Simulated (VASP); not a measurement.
Here is a VASP 6.6.1 calculation.

The input INCAR:

```
PREC = Accurate
ENCUT = 600
EDIFF = 1E-7
ISMEAR = 0
SIGMA = 0.03
LREAL = F
LASPH = T
NELM = 80
ALGO = Normal
ISIF = 3
LWAVE = F
LCHARG = F
GGA = PE
IVDW = 12
IBRION = 2
NSW = 90
EDIFFG = -0.005
LATTICE_CONSTRAINTS = .TRUE. .TRUE. .FALSE.
```

File KPOINTS:

```
Automatic mesh
0
Gamma
  12 12 1
```

The input POSCAR:

```
WS2                                     
1.0
    3.1595117180      0.0000000000      0.0000000000
   -1.5797558590      2.7362174074      0.0000000000
    0.0000000000      0.0000000000     21.1250000000
  S               W             
     2     1
Direct
     0.3333333300000021    0.6666666699999979    0.4253894794091663
     0.3333333300000021    0.6666666699999979    0.5746105205908337
     0.6666666699999979    0.3333333300000021    0.5000000000000000
```

Potentials or basis: VASP PAW PBE potentials, release 64 (S, W_sv).

The run is started by

```console
$ cat potpaw_PBE.64/S/POTCAR potpaw_PBE.64/W_sv/POTCAR > POTCAR
$ mpirun -np 1 vasp_std > vasp.out
```

Predict the dispersion energy per atom.

-0.310 eV.

What does it give for the band gap on the k mesh?

1.92 eV, direct.

Final structure:
```xyz
3
Lattice="3.1595 0.0000 0.0000 -1.5798 2.7362 0.0000 0.0000 0.0000 21.1250" Properties=species:S:1:pos:R:3 pbc="T T T"
S     0.0000    1.8241    8.9864
S     0.0000    1.8241   12.1386
W     1.5798    0.9121   10.5625
```

Caveat: the relaxation stopped at its first step, so nothing moved; spin-orbit coupling is left out, which moves the levels of the heavy elements. Expect the measured gap to be larger: semilocal functionals such as PBE lack the derivative discontinuity.

Cost: the PBE+D3(BJ) cell relaxation behind this (3 atoms in its input) took 59 s on one MPI rank of Intel Xeon 6975P-C (Granite Rapids). The host was shared with other jobs, which can slow a run.
